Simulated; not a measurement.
# NaNiO2 (C2/m): electronic structure

What is the electronic structure of NaNiO2 (C2/m) at the cell found before?

Computed with an electronic-structure code (DFT PBE+U (U_eff = 6.2 eV on Ni 3d), scalar-relativistic, plane waves, PAW, unless a step's input says otherwise).

Symmetry: C2/m, No. 12, monoclinic system. Conventional cell: a = 5.447 Å, b = 2.915 Å, c = 5.671 Å, α = 90.00°, β = 111.14°, γ = 90.00°. Na (site symmetry 2/m) is surrounded by 6 O at 2.36 to 2.39 Å. Ni (site symmetry 2/m) has 6 O at 1.95 to 2.23 Å as nearest neighbours. O (site symmetry m) has 3 Ni at 1.95 to 2.23 Å and 3 Na at 2.36 to 2.39 Å as nearest neighbours.

Cell or atoms stand a little off a more symmetric structure (R-3m at a tolerance of 0.3 Å), so results at this geometry aren't those of that ideal crystal.

Structure file:

```cif
data_structure
_symmetry_space_group_name_H-M 'C2/m'
_symmetry_Int_Tables_number 12
_cell_length_a 5.4474
_cell_length_b 2.9145
_cell_length_c 5.6714
_cell_angle_alpha 90.000
_cell_angle_beta 111.142
_cell_angle_gamma 90.000
_cell_volume 83.98
loop_
_atom_site_label
_atom_site_type_symbol
_atom_site_symmetry_multiplicity
_atom_site_Wyckoff_symbol
_atom_site_fract_x
_atom_site_fract_y
_atom_site_fract_z
_atom_site_occupancy
Na1 Na 2 d 0.00000 0.50000 0.50000 1
Ni1 Ni 2 a 0.00000 0.00000 0.00000 1
O1 O 4 i 0.28640 0.00000 0.80161 1
```

Starting moments: Ni 1.36, -1.36 μB.

```
               quantity                             value
               pressure                          0.01 GPa
                    gap     0.16 eV on the path, indirect
spin moments in spheres  Ni 1.23, -1.23; O 0.13, -0.13 μB
          Bader charges     Na +0.85; Ni +1.32; O -1.08 e
```

Only this one magnetic order is considered here. The gap on the path is indirect, 0.16 eV, with the valence top between A and Γ and the conduction bottom between Γ and C; the top 0.5 eV of the valence band is led by O 2p (86 % of the projected weight), the lowest 0.3 eV of the conduction band by O 2p (73 % of the projected weight, then Ni 3d with 24 %). Bader charges of up to 1.3 e point to polar bonding. Ni gives up the most charge, +1.32 e by Bader's partition. Against the measured lattice constant c of NaNiO2, 5.57 Å (300 K; powder; quoted in “Ordering and Spin Waves in NaNiO2 : A Stacked Quantum Ferromagnet”, 2004, arxiv:cond-mat/0409727), the calculated 5.671 Å is off by +1.8 %. 2 values of this kind are on record (5.567 to 5.57 Å); this one was drawn at random. Open d and f shells can converge to several self-consistent states; these numbers belong to the ones reached here.

Q: Write an input and a launch command for the first run that leads to these results.

The input that was used; it is not the only one that fits:

Contents of input.yaml:

```yaml
crystal:
  lattice:
    - [-2.7236580155, 1.4572668099, 0.0114961656]
    - [-2.7236580155, -1.4572668099, 0.0114961656]
    - [1.4008393782, 0.0, 10.573553269]
  atoms:
    - { symbol: Na, position: [-0.2500001695, -0.2500001695, 0.2499998618] }
    - { symbol: Ni, position: [0.0, 0.0, 0.0], spin: 1.36 }
    - { symbol: O, position: [0.1144056514, 0.1144056514, 0.4008030335] }
    - { symbol: O, position: [-0.614405921, -0.614405921, 0.0991966758] }
    - { symbol: Na, position: [0.2500001695, 0.2500001695, 0.7500001382] }
    - { symbol: Ni, position: [0.5, 0.5, 0.5], spin: -1.36 }
    - { symbol: O, position: [0.614405921, 0.614405921, 0.9008033242] }
    - { symbol: O, position: [-0.1144056514, -0.1144056514, 0.5991969665] }
basis:
  ecutwfc: 420
  ecutrho_ratio: 4
kpoints:
  mp_grid: { grid: [12, 12, 4] }
  band_path:
    path:
      - [[0.0, 0.0, 0.0], [0.33226812, -0.33226812, 0.0]]
      - [[0.66773188, 0.33226812, -1.0], [0.5, 0.5, -1.0], [0.0, 0.0, 0.0], [0.5, 0.5, 0.0], [0.69623216, 0.30376784, 0.0]]
      - [[0.30376784, -0.30376784, 1.0], [0.0, 0.0, 1.0], [0.0, 0.0, 0.0]]
      - [[0.5, 0.0, 0.5], [0.0, 0.0, 0.0], [0.5, 0.0, -0.5]]
    npoints: 14
hamiltonian:
  xc: pbe
  hubbard: { sites: [{ species: Ni, l: d, u_eff: 6.2 }] }
scf:
  occupations: { method: gaussian, width: 0.05 }
  lower_state_search: "off"
  n_extra_bands: 29
output:
  forces: true
  stress: true
  eigenvalues: true
  populations: true
  hubbard: { sites: [{ species: Ni, l: d }] }
  dos: { projected: true, de: 0.02, nscf_kmesh: { grid: [18, 18, 6] } }
  bader: true
magnetization:
  spin_polarized: true
checkpoint:
  read: start.run
  write: ck
  compress: false
  write_wavefunctions: false
  write_every: 100000
```

start.run is the folder with the converged state of an earlier run on this cell.

Launch:

```bash
$ dft run input.yaml --threads 8 --pin off --max-ram 22528MiB --backend cpu --events-out ev --progress --plain --runs-dir out
```

Cost: the run behind this (8 atoms in its input, 2 SCF iterations) needed 1.8 min of wall time on 8 threads of Arm Neoverse N1, with a peak memory of 3.9 GiB. The host was shared, and the program was a development build.
